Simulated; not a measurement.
**PtRh(001) (R-3m bulk, slab 9 Å thick): what a tunnelling microscope would see**

The task: relax PtRh(001) (R-3m bulk, slab 9 Å thick) and compute the vacuum tail of its states by energy, as an STM tip samples it.

Program: an electronic-structure code. Level of theory: DFT PBE, scalar-relativistic, plane waves, PAW. These are calculated values, not measurements.

## 1. The starting structure

The structure is trigonal, space group P-3m1 (No. 164). Conventional cell: a = 2.741 Å, b = 2.741 Å, c = 28.952 Å, α = 90.00°, β = 90.00°, γ = 120.00°. Pt (site symmetry 3m) has 6 Pt at 2.74 Å and 3 Rh at 2.74 Å as nearest neighbours. Rh (site symmetry 3m) is surrounded by 6 Rh at 2.74 Å and 6 Pt at 2.74 Å. Around Pt (site symmetry -3m) lie 6 Pt at 2.74 Å and 6 Rh at 2.74 Å.

Structure file:

```
Pt Rh
1.0
     2.74052    0.00000    0.00000
    -1.37026    2.37336    0.00000
     0.00000    0.00000   28.95248
Pt Rh
3 2
Direct
  0.66667 0.33333 0.34539
  0.33333 0.66667 0.50000
  0.00000 0.00000 0.65461
  0.00000 0.00000 0.42270
  0.66667 0.33333 0.57730
```

Slab cut from the bulk at the bulk's listed lattice constants, lower half held.

## 2. Relaxing the atoms

File input.yaml:

```yaml
crystal:
  lattice:
    - [2.74052131, 0.0, 0.0]
    - [-1.37026066, 2.37336108, 0.0]
    - [0.0, 0.0, 28.952480248]
  atoms:
    - { symbol: Pt, position: [0.66666667, 0.33333333, 0.3453935523] }
    - { symbol: Rh, position: [0.0, 0.0, 0.4226967808] }
    - { symbol: Pt, position: [0.33333333, 0.66666667, 0.5] }
    - { symbol: Rh, position: [0.66666667, 0.33333333, 0.5773032192] }
    - { symbol: Pt, position: [0.0, 0.0, 0.6546064477] }
basis:
  ecutwfc: 420.0
  fft_grid_basis: typed
kpoints:
  mp_grid: { grid: [12, 12, 1] }
hamiltonian:
  xc: pbe
scf:
  occupations: { method: gaussian, width: 0.1 }
output:
  forces: true
  eigenvalues: true
efield:
  axis: 3
  dipole_correction: true
  ramp_width: 0.04
relax:
  adjacent_minimum: "off"
  f_tol: 0.04
  max_steps: 40
  constraints: [{ sites: [0, 1] }]
```

The run is started by

```
> dft run input.yaml --threads 1 --pin off --max-ram 2211MiB --backend cpu --events-out ev --progress --plain --runs-dir out
```

The program printed, shortened:

```text
Warning: RAYON_NUM_THREADS=1 ignored (pool sized by the plan → 1); use --threads N
[...]
Pseudopotentials: kind: paw
Pseudopotential: Pt, paw, valence charge 18, recommended cutoff 420 eV (normal), Pt.paw
Pseudopotential: Rh, paw, valence charge 17, recommended cutoff 420 eV (normal), Rh.paw
Functional definition: PBE
[...]
Crystal: 5 atoms, lattice volume = 188.314 Å³
Basis set: ecut = 420 eV, 3703 PW (Γ), exchange–correlation on 40×40×400 points (8 copies of the dense FFT grid, shifted against one another)
Bands: 53, of which v1, the nominal top of the filled ones, is band 44 counted from 1 (43 counted from 0)
Symmetry: 6 space group operations
k-points: 19 of 144 (time reversal used)
[...]
SCF iter   1: F=—  HF=-50373.828674 eV  |F-HF|=—  |Δ(HF+E_count)|=         —  Δρ=1.02e-2  dr2=1.43e0  ethr=1.77e-3  p=0.000 e·Å  D=3.34e-13 V/Å  ΔV_dip=-0.00 eV  dr2_dipole=1.06e-6  V_vac-E_F(+/−)=5.01/5.01 eV  ⟨swp⟩=8.2  Hψ=4504  notcnv=0  defer=7
[...]
relax step   1: F+E_penalty+E_count = -50373.79610050 eV  Δ(F+E_penalty+E_count) = +0.000e0 eV  max|allowed force component| = 3.788e-1 eV/Å  Δτ_max = 0.0000 Å  (7 SCF iters, dr2 threshold 4.00e-5 eV, accepted)
[...]
relax step   3: F+E_penalty+E_count = -50373.80394381 eV  Δ(F+E_penalty+E_count) = -3.303e-3 eV  max|allowed force component| = 4.060e-3 eV/Å  Δτ_max = 0.0160 Å  (7 SCF iters, dr2 threshold 2.83e-6 eV, accepted)
[...]
relax step   4: F+E_penalty+E_count = -50373.80394396 eV  Δ(F+E_penalty+E_count) = -1.436e-7 eV  max|allowed force component| = 4.113e-3 eV/Å  Δτ_max = 0.0000 Å  (3 SCF iters, accepted)
SCF converged after 3 iterations
Free energy (F): -50373.803944 eV
[...]
E sigma→0 (E₀):  -50373.783424 eV
Entropy (-TS):   -0.041039 eV (-8.208 meV/atom)
Fermi energy:    5.487449 eV
Dipole field:    D = -0.000651 V/Å  (p = -0.000678 e·Å, saw-weighted, corrected)
Work function:   Φ+ = 5.5446 eV   Φ− = 5.5258 eV
Levels:          The Fermi level and band energies are counted from a zero that moves with the ramp; work functions are not
[...]
--- Forces (eV/Å), atoms counted from 1 ---
  atom   1  Pt     0.00000000    -0.00000000    -0.29264227
  atom   2  Rh     0.00000000    -0.00000000     0.29079915
  atom   3  Pt     0.00000000    -0.00000000     0.00070440
  atom   4  Rh    -0.00000000     0.00000000    -0.00295898
  atom   5  Pt    -0.00000000     0.00000000     0.00411319
[...]
--- Band table (eV; the first three rows and the last of 19) ---
[...]
--- Relaxed structure (4 steps of the walk, 4 accepted, 0 SCFs on fresh bases) ---
  F+E_penalty+E_count = -50373.80394396 eV   max|allowed force component| = 4.113e-3 eV/Å
  atoms:
    - { symbol: Pt, position: [0.6666666666666667, 0.3333333333333335, 0.3453935523] }
    - { symbol: Rh, position: [-4.218847481995066e-17, 3.70074342231036e-17, 0.42269678080000006] }
    - { symbol: Pt, position: [0.33333333333333337, 0.6666666666666669, 0.49941241152285754] }
    - { symbol: Rh, position: [0.6666666666666667, 0.3333333333333335, 0.5760081958243952] }
    - { symbol: Pt, position: [-4.2257157854248074e-17, 3.700743422318714e-17, 0.654782121869245] }
```

Run time: 54 s. Hardware: 1 thread of Arm Neoverse V2, shared host; peak memory 0.46 GiB.

Step by step:

```csv
step,energy from step 1 (eV/cell),largest force component (eV/Å)
1,0.0000,0.3788
2,-0.0045,0.2126
3,-0.0078,0.0041
4,-0.0078,0.0041
```

Step 1 is the start.

The cell repeats along c, and a dipole correction in the vacuum removes the field between the copies.

Atoms 1, 2, counted from 1, stay fixed.

From the log: work function 5.54 eV (top face), 5.53 eV (bottom face).

## 3. Densities by energy window

The windows are in eV from the zero of bias; a denser mesh resolves them.

File input.yaml:

```yaml
crystal:
  lattice:
    - [2.74052131, 0.0, 0.0]
    - [-1.37026066, 2.37336108, 0.0]
    - [0.0, 0.0, 28.952480248]
  atoms:
    - { symbol: Pt, position: [0.6666666677, 0.3333333335, 0.3453935523] }
    - { symbol: Rh, position: [0.0, 0.0, 0.4226967808] }
    - { symbol: Pt, position: [0.3333333335, 0.6666666658, 0.4994124115] }
    - { symbol: Rh, position: [0.6666666677, 0.3333333335, 0.5760081958] }
    - { symbol: Pt, position: [0.0, 0.0, 0.6547821219] }
basis:
  ecutwfc: 420.0
  fft_grid_basis: typed
kpoints:
  mp_grid: { grid: [24, 24, 1] }
hamiltonian:
  xc: pbe
scf:
  occupations: { method: gaussian, width: 0.1 }
output:
  forces: true
  eigenvalues: true
  band_densities:
    - { e_range: [-2.0, -1.0] }
    - { e_range: [-1.0, -0.5] }
    - { e_range: [-0.5, -0.25] }
    - { e_range: [-0.25, 0.0] }
    - { e_range: [0.0, 0.25] }
    - { e_range: [0.25, 0.5] }
    - { e_range: [0.5, 1.0] }
    - { e_range: [1.0, 1.5] }
  band_residual_tolerance: 1.0e-05
  write_potential: true
  elf: true
  write_density: true
  volumetric_format: npy
efield:
  axis: 3
  dipole_correction: true
  ramp_width: 0.04
checkpoint:
  read: start.run
  write: ck
  compress: false
  write_wavefunctions: false
  write_every: 100000
```

The run is started by

```
> dft run input.yaml --threads 1 --pin off --max-ram 2211MiB --backend cpu --events-out ev --progress --plain --runs-dir out
```

The program printed:

```text
Warning: RAYON_NUM_THREADS=1 ignored (pool sized by the plan → 1); use --threads N
Engine: dft, aarch64-unknown-linux-gnu
[... 4 set-up lines as earlier in the session ...]
  parameter kappa = 0.804
  parameter beta = 0.06672455060314922
  exchange = pbe_x(kappa = kappa, mu = beta*pi^2/3)
  correlation = pbe_c(beta = beta)
Crystal: 5 atoms, lattice volume = 188.314 Å³
Basis set: ecut = 420 eV, 3703 PW (Γ), exchange–correlation on 40×40×400 points (8 copies of the dense FFT grid, shifted against one another)
Bands: 53, of which v1, the nominal top of the filled ones, is band 44 counted from 1 (43 counted from 0)
[... 1 set-up line as earlier in the session ...]
Space group: P3m1 (ITA 156), of the structure as read, at distance tolerance 5.7e-5 Å
k-points: 61 of 576 (time reversal used)
Non-local potential: Pt, projectors of the file, l = 0: 3, l = 1: 2, l = 2: 2, l = 3: 1
Non-local potential: Rh, projectors of the file, l = 0: 3, l = 1: 2, l = 2: 2, l = 3: 1
PAW form: soft (Blöchl's): semilocal exchange-correlation on the pseudo side does not see the compensation charge
PAW one-centre angular grid: Pt, 590 points (default); XC on 64 Gauss nodes
PAW one-centre angular grid: Rh, 590 points (default); XC on 64 Gauss nodes
Initial density: read from a saved state, or passed on in memory by an earlier SCF of this step, an earlier step, the calling program or the single point that the run made first
Initial wavefunctions: pseudopotential atomic-orbital guess
Functional: x = pbe(κ = 0.804, μ = 0.2195149727645171), c = pbe(β = 0.06672455060314922)
iter 1 solved again at ethr=2.62e-5 eV; its pass at ethr=3.10e-3 eV (dr2=2.31e-2 eV) is discarded
SCF iter   1: F=—  HF=-50373.801595 eV  |F-HF|=—  |Δ(HF+E_count)|=         —  Δρ=1.98e-3  dr2=2.40e-2  ethr=2.62e-5  p=-0.001 e·Å  D=-6.62e-4 V/Å  ΔV_dip=0.02 eV  dr2_dipole=1.58e-5  V_vac-E_F(+/−)=5.54/5.52 eV  ⟨swp⟩=2.8  Hψ=20769  notcnv=0
efield: sawtooth ramp at fractional position 0.9800 (handed on by an earlier solve), width 0.0400; the density the first Hamiltonian is built on has a dipole p = -0.001 e·Å; the dipole correction subtracts the counter field D = -6.62e-4 V/Å, which shifts the + side's vacuum level by +0.02 eV against the − side's; the planar-averaged density in the ramp window peaks in size at 6.3e-6 e/Å³
preconditioner: auto → LDOS  [metal: Δε(μ)=0.015 eV  Ē_g=6.877 eV  σ=0.100 eV  W_gap=0.09  n_scr=22 (ndim 8)  ℏωp=18.7 eV  f_vac=0.570  D(μ)=8.13/eV (n_scr^D=78)  β→1.0]
SCF iter   2: F=—  HF=-50373.800931 eV  |F-HF|=—  |Δ(HF+E_count)|=   6.64e-4  Δρ=1.09e-3  dr2=1.32e-3  ethr=2.62e-5  p=-0.001 e·Å  D=-5.92e-4 V/Å  ΔV_dip=0.02 eV  dr2_dipole=9.25e-7  V_vac-E_F(+/−)=5.52/5.51 eV  ⟨swp⟩=1.7  Hψ=3308  notcnv=0
SCF iter   3: F=—  HF=-50373.800914 eV  |F-HF|=—  |Δ(HF+E_count)|=   1.80e-5  Δρ=6.18e-4  dr2=1.04e-3  ethr=1.50e-6  p=-0.001 e·Å  D=-6.22e-4 V/Å  ΔV_dip=0.02 eV  dr2_dipole=1.32e-9  V_vac-E_F(+/−)=5.53/5.52 eV  ⟨swp⟩=2.3  Hψ=5287  notcnv=0  defer=1
SCF iter   4: F=—  HF=-50373.800823 eV  |F-HF|=—  |Δ(HF+E_count)|=   9.02e-5  Δρ=9.37e-5  dr2=4.72e-5  ethr=1.18e-6  p=-0.001 e·Å  D=-6.00e-4 V/Å  ΔV_dip=0.02 eV  dr2_dipole=8.94e-8  V_vac-E_F(+/−)=5.53/5.51 eV  ⟨swp⟩=1.0  Hψ=3275  notcnv=0  defer=1
SCF iter   5: F=—  HF=-50373.800706 eV  |F-HF|=—  |Δ(HF+E_count)|=   1.17e-4  Δρ=3.65e-5  dr2=2.78e-6  ethr=5.36e-8  p=-0.001 e·Å  D=-6.06e-4 V/Å  ΔV_dip=0.02 eV  dr2_dipole=5.22e-8  V_vac-E_F(+/−)=5.53/5.51 eV  ⟨swp⟩=2.0  Hψ=4641  notcnv=0  defer=1
SCF iter   6: F=—  HF=-50373.800708 eV  |F-HF|=—  |Δ(HF+E_count)|=   1.43e-6  Δρ=8.39e-6  dr2=1.35e-7  ethr=3.15e-9  p=-0.001 e·Å  D=-6.03e-4 V/Å  ΔV_dip=0.02 eV  dr2_dipole=7.13e-9  V_vac-E_F(+/−)=5.53/5.51 eV  ⟨swp⟩=2.4  Hψ=4954  notcnv=0  defer=1
SCF iter   7: F=-50373.800708 eV  HF=-50373.800708 eV  |F-HF|=4.16e-8  |Δ(HF+E_count)|=   1.25e-7  Δρ=2.28e-6  dr2=1.65e-8  ethr=1.14e-10  p=-0.001 e·Å  D=-6.03e-4 V/Å  ΔV_dip=0.02 eV  dr2_dipole=1.89e-9  V_vac-E_F(+/−)=5.53/5.51 eV  ⟨swp⟩=23.1  Hψ=29789  notcnv=0
SCF 1 converged in 7 iterations: F = -50373.800708 eV  dr2 = 1.65e-8
NSCF: frozen V_eff on 36 k-points
efield: sawtooth ramp at fractional position 0.9800 (kept from the solve that this one continues, or follows in the run), width 0.0400; the density the first Hamiltonian is built on has a dipole p = -0.001 e·Å; the dipole correction subtracts the counter field D = -6.03e-4 V/Å, which shifts the + side's vacuum level by +0.02 eV against the − side's; the planar-averaged density in the ramp window peaks in size at 6.4e-6 e/Å³
WARN: The output density's exchange-correlation potential varies sharply where the density is thin. Do not read a vacuum level from v_tot or v_xc, or from such a field of the output density. On a cell that repeats whose density bears no net charge and no dipole along the vacuum's axis use v_es (v_loc + v_h of the components); under efield.dipole_correction with no amplitude use v_es + v_field, which holds any external_charges[].barrier, or the levels of the report's work_function block, which leave it out; under a non-zero efield.amplitude the vacuum is tilted and has no level; on a cell that repeats and bears such a dipole with no correction it is tilted too, and efield.dipole_correction with no amplitude gives each side of its ramp a level where efield: is served; in a cell that repeats whose density bears a net charge (total_charge, or a fill off its count) it is curved and has none; of a slab under crystal.periodic whose density bears no net charge use v_es, which has a level on each side, short of where the two are joined; of another it falls or rises all the way out and has none; of a slab beside external_charges read slab_vacuum_level instead, which it has where they leave it neutral. The grid or the basis barely resolves most such structure, and the values can differ between equally converged runs; as a rule a tighter scf.convergence.dr2_threshold does not remove it. Where the density itself ripples (under the LDA too) a higher basis.ecutwfc lessens it. The files hold the spikes' plane waves up to the density's cutoff. Files: v_tot_of_output_density and the like, and their columns of v_z.tsv (output.write_potential); v_xc_of_output_density and the like, and their columns of v_comp_z.tsv (output.write_potential_components). Measured: with its Gaussian average of σ = 0.25 Å subtracted twice, the exchange-correlation potential is over 0.1 eV at 19 of the grid points where the equally averaged density (valence and model cores) is under 1e-3 e/Å³, and 0.172 eV at the most among them, at an averaged density of 4.1e-9 e/Å³. The input density's (outcome.potential() and, of a run that writes arrays, v_tot and v_xc) is over 0.1 eV, so measured, at 215 points of its own thin density, 0.213 eV at the most. See output.write_potential in the manual, Limitations
SCF converged after 7 iterations
Free energy (F): -50373.800708 eV
Harris-Foulkes:  -50373.800708 eV  (|F-HF|=4.16e-8)
Internal energy: -50373.760179 eV  (E = F + TS)
E sigma→0 (E₀):  -50373.780443 eV
Entropy (-TS):   -0.040529 eV (-8.106 meV/atom)
Fermi energy:    5.498888 eV
Dipole field:    D = -0.000543 V/Å  (p = -0.000565 e·Å, saw-weighted, corrected)
Work function:   Φ+ = 5.5289 eV   Φ− = 5.5132 eV
Levels:          The Fermi level and band energies are counted from a zero that moves with the ramp; work functions are not
--- Per-component energies (eV) ---
  E_band       = -2080.811041
  E_kinetic    = 3056.771888
  E_local      = -205512.583686  (includes V_loc(G=0)·N_el)
  E_nonlocal   = 1309.607067
  E_hartree    = 100968.825699
  E_xc         = -1227.255845
  E_vxc        = -1462.947569  (∫ρ·V_xc dr)
  E_paw        = -35536.474608  (= ΣΔE_a)
  E_vpaw       = -1409.315222  (= ΣTr[D̂ρ^β])
  E_aug_tail   = 0.002332  (compensation charges beyond the density's cutoff)
  E_efield     = 0.000000  (sawtooth field / dipole correction)
  E_vefield    = -0.000462  (∫n·V_field dr)
  E_ewald      = 86567.346974
  E_smearing   = -0.040529  (= −TS)
  E_closure    = -0.000000  (closes the sum)
  Σ components = -50373.800708   (vs F -50373.800708, Δ=0.00e0)
--- Forces (eV/Å), atoms counted from 1 ---
  atom   1  Pt     0.00000000    -0.00000000    -0.27917389
  atom   2  Rh    -0.00000000    -0.00000000     0.24782364
  atom   3  Pt     0.00000000    -0.00000000    -0.00495980
  atom   4  Rh    -0.00000000     0.00000000     0.04444720
  atom   5  Pt    -0.00000000     0.00000000    -0.00814465
  max |Σ_I F_I| component: 7.50e-6 eV/Å
--- Band table (eV; the first three rows and the last of 61) ---
  k-point 0: bands = ["-93.3819", "-92.7266", "-92.6739", "-73.1407", "-73.1115", "-47.6651", "-47.3656", "-47.3656", "-46.8302", "-46.8302", "-46.7819", "-46.7819", "-46.7627", "-46.6938", "-41.0538", "-41.0130", "-40.7681", "-40.7681", "-40.7421", "-40.7421", "-3.6857", "-2.5837", "-2.3428", "-0.9291", "-0.5595", "1.5891", "1.5891", "1.7503", "2.0923", "2.2178", "2.2178", "2.2622", "2.2921", "2.2921", "2.4699", "2.4699", "2.8828", "2.8828", "3.4244", "4.0346", "4.0346", "4.4043", "4.4043", "4.5813", "4.5813", "5.2831", "5.2831", "5.4373", "5.6930", "5.6930", "6.1114", "10.7694", "10.9026"]
  k-point 1: bands = ["-93.3815", "-92.7262", "-92.6735", "-73.1397", "-73.1105", "-47.6641", "-47.3728", "-47.3674", "-46.8373", "-46.8319", "-46.7890", "-46.7836", "-46.7618", "-46.6929", "-41.0528", "-41.0120", "-40.7761", "-40.7700", "-40.7501", "-40.7440", "-3.6211", "-2.5188", "-2.2760", "-0.8803", "-0.5079", "1.5315", "1.6351", "1.7134", "2.0570", "2.1855", "2.2604", "2.2646", "2.2942", "2.3395", "2.4647", "2.4945", "2.8688", "2.9208", "3.2525", "3.9956", "4.0411", "4.3786", "4.4165", "4.5728", "4.5971", "4.9347", "5.2869", "5.3273", "5.6975", "5.9164", "6.6215", "10.8146", "10.9517"]
  k-point 2: bands = ["-93.3802", "-92.7249", "-92.6722", "-73.1368", "-73.1076", "-47.6614", "-47.3936", "-47.3725", "-46.8581", "-46.8370", "-46.8098", "-46.7887", "-46.7591", "-46.6902", "-41.0497", "-41.0091", "-40.7995", "-40.7757", "-40.7735", "-40.7497", "-3.4309", "-2.3287", "-2.0804", "-0.7392", "-0.3597", "1.3845", "1.6066", "1.7707", "1.9303", "2.0981", "2.1952", "2.3412", "2.4016", "2.4733", "2.4786", "2.5653", "2.8164", "2.9339", "3.0317", "3.9090", "3.9301", "4.2090", "4.3818", "4.4206", "4.5642", "4.7785", "5.2964", "5.3118", "5.7098", "6.5007", "7.3529", "10.9494", "11.0995"]
  k-point 60: bands = ["-93.3524", "-92.6968", "-92.6441", "-73.0744", "-73.0452", "-47.6539", "-47.6539", "-47.6024", "-47.1184", "-47.1168", "-47.0696", "-47.0683", "-46.7017", "-46.6332", "-41.0909", "-41.0905", "-41.0644", "-41.0643", "-40.9860", "-40.9460", "0.1165", "0.1316", "0.2837", "0.6430", "0.6696", "0.8828", "1.1196", "1.4981", "1.5504", "1.7368", "1.7431", "2.1560", "2.2953", "2.3390", "2.3939", "2.6209", "3.8531", "3.8782", "4.0670", "4.2041", "5.0397", "5.0458", "5.2940", "5.5633", "5.5708", "10.5607", "10.8553", "10.8833", "12.3353", "12.3524", "12.3533", "12.9162", "12.9278"]
--- Band densities, each state counted as filled ---
  window                                       electrons  max residual (eV)  cut levels
  e_range: [-2, -1]                             7.000000             3.5e-9           0
  e_range: [-1, -0.5]                           3.569444             3.5e-9           0
  e_range: [-0.5, -0.25]                        1.743056             3.3e-9           0
  e_range: [-0.25, 0]                           1.986111             2.1e-6           0
  e_range: [0, 0.25]                            2.708333             4.8e-6           0
  e_range: [0.25, 0.5]                          1.791667             3.5e-6           0
  e_range: [0.5, 1]                             1.222222             3.5e-6           0
  e_range: [1, 1.5]                             0.625000             3.4e-6           0
```

It took 88 s on 1 thread of Arm Neoverse V2, shared host; peak memory 0.69 GiB.

From the log: work function 5.53 eV (top face), 5.51 eV (bottom face).

band_densities.tsv:

```
# window	n_electrons	max_residual_ev	n_cut_levels
# fermi_ev = 5.498888
# range_zeros_ev = 5.498888
# range_zeros_ev: from where a range's energies are measured, in spin up and in spin down where the run solves two channels
e_range_-2_-1	7.000000	3.465e-9	0
e_range_-1_-0.5	3.569444	3.524e-9	0
e_range_-0.5_-0.25	1.743056	3.314e-9	0
e_range_-0.25_0	1.986111	2.050e-6	0
e_range_0_0.25	2.708333	4.833e-6	0
e_range_0.25_0.5	1.791667	3.530e-6	0
e_range_0.5_1	1.222222	3.506e-6	0
e_range_1_1.5	0.625000	3.388e-6	0
```

[end of part 1 of 2]
